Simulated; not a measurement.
Structure relaxation of Nb₂InC

Level of theory: DFT PBE, scalar-relativistic, plane waves, PAW.

The start is a database structure of Nb₂InC, space group P6_3/mmc (No. 194).

The final relaxation ran on this input, with the default PAW datasets:

```yaml
crystal:
  lattice:
    - [3.1937601701, 0.0, 0.0]
    - [-1.596880085, 2.7658774409, 0.0]
    - [0.0, 0.0, 14.45404753]
  atoms:
    - { symbol: Nb, position: [0.66666667, 0.33333333, 0.91669271] }
    - { symbol: Nb, position: [0.33333333, 0.66666667, 0.08330729] }
    - { symbol: Nb, position: [0.33333333, 0.66666667, 0.41669271] }
    - { symbol: Nb, position: [0.66666667, 0.33333333, 0.58330729] }
    - { symbol: In, position: [0.66666667, 0.33333333, 0.25] }
    - { symbol: In, position: [0.33333333, 0.66666667, 0.75] }
    - { symbol: C, position: [0.0, 0.0, 0.0] }
    - { symbol: C, position: [0.0, 0.0, 0.5] }
basis:
  ecutwfc: 420
kpoints:
  mp_grid: { grid: [12, 12, 4] }
hamiltonian:
  xc: pbe
scf:
  occupations: { method: gaussian, width: 0.1 }
output:
  forces: true
  stress: true
  eigenvalues: true
relax:
  adjacent_minimum: "off"
  f_tol: 0.01
  max_steps: 80
  cell: { stress_tol: 0.05 }
```

Launched as:

```bash
dft run input.yaml --threads 1 --pin off --max-ram 2560MiB --backend cpu --events-out ev --progress --plain --runs-dir out
```

The run took 3.5 min on 1 thread of Arm Neoverse N1, with other jobs on the host, peak memory 0.57 GiB.

End of the output:

```
SCF converged after 8 iterations
Free energy (F): -29910.295725 eV
Harris-Foulkes:  -29910.295725 eV  (|F-HF|=1.46e-11)
Internal energy: -29910.276321 eV  (E = F + TS)
E sigma→0 (E₀):  -29910.286023 eV
Entropy (-TS):   -0.019405 eV (-2.426 meV/atom)
Fermi energy:    15.982424 eV
--- Per-component energies (eV) ---
  E_band       = -257.541981
  E_kinetic    = 2241.859014
  E_local      = -5115.408101  (includes V_loc(G=0)·N_el)
  E_nonlocal   = 1260.500200
  E_hartree    = 1787.387143
  E_xc         = -1232.584581
  E_vxc        = -1174.712974  (∫ρ·V_xc dr)
  E_paw        = -20797.982940  (= ΣΔE_a)
  E_vpaw       = -1044.554488  (= ΣTr[D̂ρ^β])
  E_aug_tail   = 0.000082  (compensation charges beyond the density's cutoff)
  E_ewald      = -8054.047138
  E_smearing   = -0.019405  (= −TS)
  E_closure    = 0.000000  (closes the sum)
  Σ components = -29910.295725   (vs F -29910.295725, Δ=0.00e0)
--- Forces (eV/Å), atoms counted from 1 ---
  atom   1  Nb     0.00000000     0.00000000    -0.00204787
  atom   2  Nb     0.00000000     0.00000000     0.00204787
  atom   3  Nb     0.00000000     0.00000000    -0.00204787
  atom   4  Nb     0.00000000     0.00000000     0.00204787
  atom   5  In     0.00000000     0.00000000     0.00000000
  atom   6  In     0.00000000     0.00000000     0.00000000
  atom   7  C      0.00000000     0.00000000     0.00000000
  atom   8  C      0.00000000     0.00000000     0.00000000
  max |Σ_I F_I| component: 1.30e-16 eV/Å
--- Stress (GPa, compression-positive) ---
       -0.018026       0.000000       0.000000
        0.000000      -0.018026       0.000000
        0.000000       0.000000       0.001264
  P = ⅓ Tr σ = -0.0116 GPa (-0.116 kbar)
--- Relaxed structure (4 steps of the walk, 3 accepted, 1 SCFs on fresh bases) ---
  F+E_penalty+E_count = -29910.29572529 eV   max|allowed force component| = 2.048e-3 eV/Å   (the final SCF, on the basis selected at the relaxed cell)
  cell:  # Å, volume = 127.9736 Å³
    - [3.195167, 0.000000, 0.0]
    - [-1.597583, 2.767095, 0.0]
    - [0.0, 0.0, 14.474475]
  atoms:
    - { symbol: Nb, position: [0.666667, 0.333333, 0.918139] }
    - { symbol: Nb, position: [0.333333, 0.666667, 0.081861] }
    - { symbol: Nb, position: [0.333333, 0.666667, 0.418139] }
    - { symbol: Nb, position: [0.666667, 0.333333, 0.581861] }
    - { symbol: In, position: [0.666667, 0.333333, 0.250000] }
    - { symbol: In, position: [0.333333, 0.666667, 0.750000] }
    - { symbol: C, position: [0.000000, 0.000000, 0.000000] }
    - { symbol: C, position: [0.000000, 0.000000, 0.500000] }
```

Absolute energies hang on the potentials; compare differences alone.

The result has space group P6_3/mmc (No. 194). Nb has 3 C at 2.19 Å; In has 6 Nb at 3.05 Å and 6 In at 3.20 Å; C has 6 Nb at 2.19 Å.

Against the elements it lies at -0.45 eV/atom. Formation energies are uncorrected and refer to the elements' standard structures at the same level.

The k mesh leaves about 4 meV/atom of noise in metals.

Symmetry constrained the relaxation, so the result can be a saddle point.